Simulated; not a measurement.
The system is CuTe.

```
Te Cu
1.0
     3.15500    0.00000    0.00000
     0.00000    4.09200    0.00000
     0.00000    0.00000    6.95600
Te Cu
2 2
Cartesian
  1.5775 2.0460 5.4166
  0.0000 0.0000 1.5394
  1.5775 0.0000 3.8070
  0.0000 2.0460 3.1490
```

Base run:

```yaml
Program: an electronic-structure code
Functional: PBEsol
Potentials_or_basis: all-electron LAPW, scalar-relativistic
Cutoff: 269 eV
Density_cutoff: 1077 eV
Basis_error_allowed: 0.002 eV/atom
k_mesh: 8 × 7 × 4
Occupations: fermi-dirac, width 0.05 eV
Spin: no spin polarisation
```

Its results: pressure -2.7 GPa; largest force 0.281 eV/Å.

Question: After a change of settings the same cell gave: pressure -1.3 GPa; largest force 0.123 eV/Å. Which change was it?
A. functional from PBEsol to LDA
B. k mesh from 8 × 7 × 4 to 5 × 4 × 2; occupations from fermi-dirac, width 0.05 eV to fermi-dirac, width 0.03 eV
C. hubbard terms from none to Cu d U = 4 eV
D. hubbard terms from none to Cu d U = 8 eV

Answer: D.

Caveats: this functional lacks dispersion, which binds the layers, so the pressure and a relaxed spacing across them are unreliable; U is the effective U less J, on atomic orbitals that reach past the spheres (some runs); U without spin polarisation on a metal has little footing (some runs); the U is typed as a test and isn't derived for this compound (some runs).

Not every run made on this cell is shown here.

Time and hardware: 10 timed runs behind this (inputs of 4 atoms) took 12 to 94 s of wall time each (median 46 s), on 2 threads of Arm Neoverse V2 or Intel Xeon at 2.5 GHz (Skylake/Cascade Lake). Of these: PBEsol single point (2 runs), 12 to 33 s each; PBEsol band structure, 44 s; LDA band structure, 44 s. The times give a sense of scale, and aren't a controlled comparison. The hosts were shared, so the times are rough. The program was a development build.
